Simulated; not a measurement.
# Nb2AsC (P6_3/mmc): a series of runs

One crystal, Nb2AsC, is run at these levels: r2SCAN, LDA; tasks: band structure.

All numbers are computed with an electronic-structure code; they aren't measurements. Logs are shortened: lines on timing, memory, paths and dates and some standing lists are left out, and cuts for length are marked.

## 1. Starting point

The structure is hexagonal, space group P6_3/mmc (No. 194). The conventional cell has a = 3.357 Å, b = 3.357 Å, c = 11.932 Å, α = 90.00°, β = 90.00°, γ = 120.00°. Nb (site symmetry 3m) has 3 C at 2.24 Å as nearest neighbours. As (site symmetry -6m2) has 6 Nb at 2.68 Å as nearest neighbours. C (site symmetry -3m) has 6 Nb at 2.24 Å as nearest neighbours.

The cell comes from a database or a generator and needn't be the stable form of this composition.

## 2. Band structure, r2SCAN

The input, input.yaml:

```yaml
crystal:
  lattice:
    - [3.3572416771, 0.0, 0.0]
    - [-1.6786208385, 2.907456579, 0.0]
    - [0.0, 0.0, 11.93195637]
  atoms:
    - { symbol: Nb, position: [0.3333333333, 0.6666666667, 0.09466616] }
    - { symbol: Nb, position: [0.6666666667, 0.3333333333, 0.59466616] }
    - { symbol: Nb, position: [0.6666666667, 0.3333333333, 0.90533384] }
    - { symbol: Nb, position: [0.3333333333, 0.6666666667, 0.40533384] }
    - { symbol: As, position: [0.3333333333, 0.6666666667, 0.75] }
    - { symbol: As, position: [0.6666666667, 0.3333333333, 0.25] }
    - { symbol: C, position: [0.0, 0.0, 0.0] }
    - { symbol: C, position: [0.0, 0.0, 0.5] }
hamiltonian:
  xc: r2scan
  pseudopotentials: { kind: paw }
kpoints:
  mp_grid: { grid: [9, 9, 3] }
  band_path:
    path:
      - [[0.0, 0.0, 0.0], [0.5, 0.0, 0.0], [0.3333333333, 0.3333333333, 0.0], [0.0, 0.0, 0.0], [0.0, 0.0, 0.5], [0.5, 0.0, 0.5], [0.3333333333, 0.3333333333, 0.5], [0.0, 0.0, 0.5]]
      - [[0.5, 0.0, 0.5], [0.5, 0.0, 0.0]]
      - [[0.3333333333, 0.3333333333, 0.0], [0.3333333333, 0.3333333333, 0.5]]
    npoints: 10
scf:
  occupations: { method: fermi_dirac, width: 0.05 }
  n_extra_bands: 20
output:
  forces: true
  stress: true
  eigenvalues: true
  fatbands: true
```

Potentials or basis: built-in PAW.

Started as:

```console
$ dft run input.yaml --threads 4 --pin off --max-ram 11264MiB --backend cpu --events-out ev --progress --plain --runs-dir out
```

Output:

```text
Warning: RAYON_NUM_THREADS=4 ignored (pool sized by the plan → 4); use --threads N
scf.n_extra_bands = 20 over 45 filled bands (N_el = 90.0): the run solves 65 bands
Engine: dft, x86_64-unknown-linux-gnu
Pseudopotentials: kind: paw
Pseudopotential: Nb, paw, valence charge 13, recommended cutoff 500 eV (meta_gga), Nb.paw
Pseudopotential: As, paw, valence charge 15, recommended cutoff 500 eV (meta_gga), As.paw
Pseudopotential: C, paw, valence charge 4, recommended cutoff 500 eV (meta_gga), C.paw
Functional definition: r2SCAN
  parameter k0 = 0.174
  parameter k1 = 0.065
  parameter a1 = 4.9479
  exchange = r2scan_x(k0 = k0, k1 = k1, a1 = a1)
  correlation = r2scan_c
Crystal: 8 atoms, lattice volume = 116.468 Å³
Basis set: ecut = 500 eV, 2923 PW (Γ), exchange–correlation on 100×100×360 points (64 copies of the dense FFT grid, shifted against one another)
Bands: 65, of which v1, the nominal top of the filled ones, is band 45 counted from 1 (44 counted from 0)
Symmetry: 24 space group operations
Space group: P63/mmc (ITA 194), of the structure as read, at distance tolerance 4.9e-5 Å
k-points: 24 of 243
Non-local potential: Nb, projectors of the file, l = 0: 3, l = 1: 2, l = 2: 2, l = 3: 1
Non-local potential: As, projectors of the file, l = 0: 2, l = 1: 2, l = 2: 3, l = 3: 1
Non-local potential: C, projectors of the file, l = 0: 2, l = 1: 2, l = 2: 1
PAW form: soft (Blöchl's): semilocal exchange-correlation on the pseudo side does not see the compensation charge
PAW frozen core: Nb, regenerated for the run's functional (the file was generated under x = pbe(κ = 0.804, μ = 0.2195149727645171), c = pbe(β = 0.06672455060314922))
PAW frozen core: As, regenerated for the run's functional (the file was generated under x = pbe(κ = 0.804, μ = 0.2195149727645171), c = pbe(β = 0.06672455060314922))
PAW frozen core: C, regenerated for the run's functional (the file was generated under x = pbe(κ = 0.804, μ = 0.2195149727645171), c = pbe(β = 0.06672455060314922))
PAW one-centre angular grid: Nb, 590 points (default); XC on 160 Gauss nodes
PAW one-centre angular grid: As, 590 points (default); XC on 160 Gauss nodes
PAW one-centre angular grid: C, 302 points (default); XC on 239 of its mesh's 2573 points in the sphere
[... 17 lines left out ...]
Harris-Foulkes:  -28493.017298 eV  (|F-HF|=2.86e-9)
Internal energy: -28492.987574 eV  (E = F + TS)
E sigma→0 (E₀):  -28493.002436 eV
Entropy (-TS):   -0.029724 eV (-3.716 meV/atom)
Fermi energy:    17.220950 eV
--- Per-component energies (eV) ---
  E_band       = -640.149307
  E_kinetic    = 1959.120136
  E_local      = -5769.994363  (includes V_loc(G=0)·N_el)
  E_nonlocal   = -814.527082
  E_hartree    = 2581.903425
  E_xc         = -925.939494
  E_vxc        = -1250.467100  (∫ρ·V_xc dr)
  E_paw        = -16255.706708  (= ΣΔE_a)
  E_vpaw       = -2.434451  (= ΣTr[D̂ρ^β])
  E_aug_tail   = 0.000014  (compensation charges beyond the density's cutoff)
  E_vtau       = 74.344923  (kinetic-family band-sum trace: ∫τ·v_τ [+ j·A + Jᵃ·Aᵃ] dr)
  E_ewald      = -9264.109415
  E_core_change = -3.734086  (= ΣΔE_core)
  E_smearing   = -0.029724  (= −TS)
  E_closure    = 0.000000  (closes the sum)
  Σ components = -28493.017298   (vs F -28493.017298, Δ=0.00e0)
--- Forces (eV/Å), atoms counted from 1 ---
  atom   1  Nb     0.00000000    -0.00000000    -0.26076398
  atom   2  Nb    -0.00000000     0.00000000    -0.26076398
  atom   3  Nb    -0.00000000     0.00000000     0.26076398
  atom   4  Nb     0.00000000    -0.00000000     0.26076398
  atom   5  As     0.00000000    -0.00000000     0.00000000
  atom   6  As    -0.00000000     0.00000000     0.00000000
  atom   7  C      0.00000000     0.00000000     0.00000000
  atom   8  C      0.00000000     0.00000000     0.00000000
  max |Σ_I F_I| component: 4.39e-17 eV/Å
--- Stress (GPa, compression-positive) ---
       -2.793242      -0.000000       0.000000
        0.000000      -2.793242       0.000000
        0.000000       0.000000      -3.111333
  P = ⅓ Tr σ = -2.8993 GPa (-28.993 kbar)
--- Band table (eV; the first three rows and the last of 24) ---
  k-point 0: bands = ["-40.3083", "-40.3054", "-40.1946", "-40.1916", "-19.3116", "-19.3116", "-19.3115", "-19.3115", "-19.3004", "-19.3004", "-19.3003", "-19.3003", "-19.2835", "-19.2835", "-16.0684", "-16.0086", "-15.5044", "-15.5044", "-15.4989", "-15.4989", "-15.4717", "-15.4053", "-15.3880", "-15.3880", "-15.3824", "-15.3824", "3.0680", "3.7878", "4.5046", "5.6522", "9.8579", "11.2008", "12.1473", "12.1473", "12.3458", "12.3458", "13.0933", "15.2000", "15.6460", "15.6460", "15.9749", "15.9749", "16.0396", "16.0396", "16.3542", "17.5210", "17.5210", "17.5761", "18.1367", "18.1367", "18.6615", "18.6615", "19.1216", "19.1216", "19.2006", "19.9459", "21.3698", "21.5922", "21.5922", "22.6486", "22.6486", "23.8535", "24.8769", "24.8769", "24.9824"]
  k-point 1: bands = ["-40.3076", "-40.3062", "-40.1938", "-40.1923", "-19.3115", "-19.3115", "-19.3115", "-19.3115", "-19.3004", "-19.3004", "-19.3003", "-19.3003", "-19.2835", "-19.2835", "-16.0546", "-16.0248", "-15.5031", "-15.5031", "-15.5003", "-15.5003", "-15.4538", "-15.4208", "-15.3865", "-15.3865", "-15.3838", "-15.3838", "3.1849", "3.5030", "4.8827", "5.4126", "10.1395", "10.7744", "12.1925", "12.1925", "12.2913", "12.2913", "13.6215", "14.5745", "15.7902", "15.7902", "15.9674", "15.9674", "16.1410", "16.1410", "16.7715", "16.7715", "16.7958", "17.3331", "18.6925", "18.6925", "18.9853", "18.9853", "19.2242", "19.2242", "19.4070", "19.7679", "20.5624", "20.5624", "21.8517", "23.0064", "23.5617", "23.5617", "24.5102", "24.5102", "25.2853"]
  k-point 2: bands = ["-40.3010", "-40.2982", "-40.1933", "-40.1904", "-19.3118", "-19.3117", "-19.3099", "-19.3099", "-19.3016", "-19.3014", "-19.3008", "-19.3007", "-19.2829", "-19.2829", "-16.0523", "-15.9947", "-15.5935", "-15.5734", "-15.5243", "-15.5181", "-15.4407", "-15.4190", "-15.4181", "-15.3892", "-15.3829", "-15.3825", "3.2970", "3.9442", "4.6340", "5.5962", "10.1334", "11.4204", "11.6053", "12.1174", "12.2479", "12.4308", "13.8059", "14.7588", "14.8206", "15.3789", "15.5654", "15.6753", "15.7953", "16.0068", "16.1952", "17.4983", "17.5176", "17.8587", "17.9637", "18.0486", "18.6589", "19.2211", "19.2426", "19.2681", "19.9837", "20.6276", "20.8102", "21.5401", "22.0571", "22.3071", "22.7162", "24.0176", "24.5652", "24.6793", "25.6642"]
  k-point 23: bands = ["-40.2104", "-40.2104", "-40.2081", "-40.2081", "-19.3085", "-19.3083", "-19.3076", "-19.3076", "-19.3066", "-19.3066", "-19.3023", "-19.3023", "-19.2782", "-19.2782", "-15.9001", "-15.9001", "-15.8782", "-15.8782", "-15.8761", "-15.8678", "-15.5676", "-15.5591", "-15.4724", "-15.4724", "-15.4436", "-15.4436", "5.3719", "5.3762", "5.8759", "5.8759", "11.3865", "11.3865", "11.6789", "11.7165", "12.0924", "12.0924", "12.5856", "12.5856", "13.2859", "13.3470", "13.3470", "13.4691", "15.8522", "16.7089", "16.8419", "16.8419", "17.8819", "17.8819", "19.3066", "19.3066", "19.3298", "19.9640", "19.9640", "20.4191", "21.5243", "21.5243", "21.8006", "22.0309", "22.3388", "22.5742", "23.5471", "23.5471", "24.4932", "24.4932", "26.4263"]
```

bands.tsv:

```text
[... 115 lines left out ...]
```

Run time: 30 s. Hardware: 4 threads of Intel Xeon at 2.50GHz (Skylake/Cascade Lake), shared host; peak memory 0.94 GiB.

Results:

- Free energy: -28493.0173 eV
- Pressure: -2.9 GPa
- Largest force: 0.261 eV/Å
- Band gap on the k mesh: none (metal or under the smearing width)

Forces on the atoms (eV/Å):
```
Nb   0.000  0.000 -0.261
Nb   0.000  0.000 -0.261
Nb   0.000  0.000  0.261
Nb   0.000  0.000  0.261
As   0.000  0.000  0.000
As   0.000  0.000  0.000
C    0.000  0.000  0.000
C    0.000  0.000  0.000
```

Stress tensor (GPa, compression positive):
```
-2.79  0.00  0.00
 0.00 -2.79  0.00
 0.00  0.00 -3.11
```

Levels at the corners of the path, in eV from the Fermi level:
```tsv
point	band 41	band 42	band 43	band 44	band 45	band 46	band 47	band 48	band 49	band 50
Γ	-1.25	-1.25	-1.18	-1.18	-0.87	0.30	0.30	0.36	0.92	0.92
M	-3.48	-2.88	-2.23	-1.07	1.21	1.38	1.43	1.67	1.75	1.79
K	-3.94	-3.62	-1.74	-0.35	-0.35	0.22	0.65	0.65	1.29	2.13
Γ	-1.25	-1.25	-1.18	-1.18	-0.87	0.30	0.30	0.36	0.92	0.92
A	-1.33	-1.33	-0.82	-0.82	-0.82	-0.82	-0.14	-0.14	1.63	1.63
L	-3.10	-3.10	-1.70	-1.70	1.34	1.34	1.67	1.67	2.06	2.06
H	-3.85	-3.85	-0.98	-0.98	-0.39	-0.39	0.67	0.67	2.07	2.07
A	-1.33	-1.33	-0.82	-0.82	-0.82	-0.82	-0.14	-0.14	1.63	1.63
L	-3.10	-3.10	-1.70	-1.70	1.34	1.34	1.67	1.67	2.06	2.06
M	-3.48	-2.88	-2.23	-1.07	1.21	1.38	1.43	1.67	1.75	1.79
K	-3.94	-3.62	-1.74	-0.35	-0.35	0.22	0.65	0.65	1.29	2.13
H	-3.85	-3.85	-0.98	-0.98	-0.39	-0.39	0.67	0.67	2.07	2.07
```

Caveat: the PAW data sets come from PBE, with cores solved anew for the run's functional, which leaves a small shift of forces and pressure.

## 3. Band structure, LDA

input.yaml: that of step 2 with these lines changed.

```diff
@@ -15,3 +15,3 @@
 hamiltonian:
-  xc: r2scan
+  xc: lda
   pseudopotentials: { kind: paw }
@@ -33 +33,5 @@
   fatbands: true
+  write_density: true
+  write_potential: true
+  elf: true
+  volumetric_format: npy
```

Potentials or basis: built-in PAW.

Started as:

```console
$ dft run input.yaml --threads 4 --pin off --max-ram 11264MiB --backend cpu --events-out ev --progress --plain --runs-dir out
```

Wall time 16 s (4 threads of Intel Xeon at 2.50GHz (Skylake/Cascade Lake), shared host); peak memory 0.74 GiB.

It converged, with:

```yaml
Free_energy: -27809.4732 eV
Pressure: -11.5 GPa
Largest_force: 0.428 eV/Å
Band_gap_on_the_k_mesh: none (metal or under the smearing width)
```

Forces on the atoms (eV/Å):
```
Nb   0.000  0.000 -0.428
Nb   0.000  0.000 -0.428
Nb   0.000  0.000  0.428
Nb   0.000  0.000  0.428
As   0.000  0.000  0.000
As   0.000  0.000  0.000
C    0.000  0.000  0.000
C    0.000  0.000  0.000
```

Stress tensor (GPa, compression positive):
```
-11.92   0.00   0.00
  0.00 -11.92   0.00
  0.00   0.00 -10.79
```

Levels at the corners of the path, in eV from the Fermi level:
```csv
point,band 41,band 42,band 43,band 44,band 45,band 46,band 47,band 48,band 49,band 50
Γ,-1.13,-1.13,-1.13,-1.13,-0.92,0.25,0.32,0.32,0.98,0.98
M,-3.26,-2.76,-2.01,-0.88,1.20,1.29,1.32,1.60,1.61,1.65
K,-3.60,-3.35,-1.69,-0.39,-0.39,0.22,0.58,0.58,1.27,1.97
Γ,-1.13,-1.13,-1.13,-1.13,-0.92,0.25,0.32,0.32,0.98,0.98
A,-1.28,-1.28,-0.71,-0.71,-0.71,-0.71,-0.21,-0.21,1.58,1.58
L,-2.95,-2.95,-1.50,-1.50,1.29,1.29,1.52,1.52,1.95,1.95
H,-3.52,-3.52,-0.93,-0.93,-0.42,-0.42,0.61,0.61,1.91,1.91
A,-1.28,-1.28,-0.71,-0.71,-0.71,-0.71,-0.21,-0.21,1.58,1.58
L,-2.95,-2.95,-1.50,-1.50,1.29,1.29,1.52,1.52,1.95,1.95
M,-3.26,-2.76,-2.01,-0.88,1.20,1.29,1.32,1.60,1.61,1.65
K,-3.60,-3.35,-1.69,-0.39,-0.39,0.22,0.58,0.58,1.27,1.97
H,-3.52,-3.52,-0.93,-0.93,-0.42,-0.42,0.61,0.61,1.91,1.91
```

Caveat: the PAW data sets come from PBE, with cores solved anew for the run's functional, which leaves a small shift of forces and pressure.
